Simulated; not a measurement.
The system is PbS.

```xyz
4
Lattice="2.0800 -5.9913 0.0000 2.0800 5.9913 0.0000 0.0000 0.0000 4.2793" Properties=species:S:1:pos:R:3 pbc="T T T"
Pb    2.0800    4.4268    1.0698
Pb    2.0800   -4.4268    3.2095
S     2.0800    1.7399    1.0698
S     2.0800   -1.7399    3.2095
```

Measurements of this composition are mostly on another form, of space group No. 225.

Base run:

- Program: an electronic-structure code
- Functional: r2SCAN
- Potentials or basis: all-electron LAPW, scalar-relativistic
- Cutoff: 202 eV (chosen from the basis error)
- Basis error allowed: 0.002 eV/atom
- k mesh: 7 × 7 × 6
- Occupations: fermi-dirac, width 0.05 eV
- Spin: no spin polarisation

Its results: band gap on the k mesh 1.53 eV, indirect (least direct gap 1.79 eV); pressure 0.0 GPa; largest force 0.038 eV/Å.

Q: The run is repeated on the same cell with these changes: functional from r2SCAN to PBE. What comes out?

A: Band gap on the k mesh 1.25 eV, indirect (least direct gap 1.43 eV); pressure 1.1 GPa; largest force 0.101 eV/Å.

r2SCAN gives the wider gap, since meta-GGAs in the generalised Kohn-Sham scheme recover part of the derivative discontinuity.

Caveats: spin-orbit coupling is left out, which as a rule narrows the gap of such compounds by several tenths of an eV.

Wall times with 4 atoms in the input: PBE band structure, 34 s; r2SCAN band structure, 39 s. They ran on 2 threads of AMD EPYC 7R13 (Zen 3). Launch command: `dft run input.yaml --threads 2 --pin off --max-ram 6144MiB --backend cpu --events-out ev --progress --plain --runs-dir out`. Each time covers all that its run computed. The hosts were shared with other jobs. The program was a development build.
